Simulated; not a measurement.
Crystal: MnSe.

```
Se Mn
1.0
     0.00000    2.91000    2.91000
     2.91000    0.00000    2.91000
     2.91000    2.91000    0.00000
Se Mn
1 1
Direct
  0.75000 0.75000 0.75000
  0.00000 0.00000 0.00000
```

Alike in all runs: program unnamed; functional PBEsol; potentials or basis built-in PAW; cutoff 420 eV (not typed: the program's choice for these potentials); k mesh 8 × 8 × 8; occupations fermi-dirac, width 0.05 eV.

The same cell was started in several ways:

```csv
start,free energy over the lowest (meV/atom),net moment (μB),site or absolute moments (μB),gap
no spin polarisation,829.4,-,-,none (metal or under the smearing width)
"collinear spin, ferromagnetic start of up to 4 μB",0.0,4.87,Se +0.08; Mn +4.18,none (metal or under the smearing width)
"collinear spin, random start of up to 0.34 μB",0.0,4.87,Se +0.08; Mn +4.18,none (metal or under the smearing width)
"collinear spin, ferromagnetic start of up to 5.5 μB",0.0,4.87,Se +0.08; Mn +4.18,none (metal or under the smearing width)
```

Allowing spin polarisation gains 829 meV/atom. A still lower state may exist.

Caveats: semilocal functionals often make such compounds metallic where correlation or magnetic order opens a gap, which also shifts bond lengths; a cell with one magnetic atom can't hold antiferromagnetic order, which such compounds often take (some runs).

Cost: 4 timed runs behind this (PBEsol single point; inputs of 2 atoms) needed 2.9 to 8.1 s of wall time each, on 2 threads of Arm Neoverse N1. Launch command: `dft run input.yaml --threads 2 --pin off --max-ram 5632MiB --backend cpu --events-out ev --progress --plain --runs-dir out`. The hosts were shared with other jobs. The program was a development build.
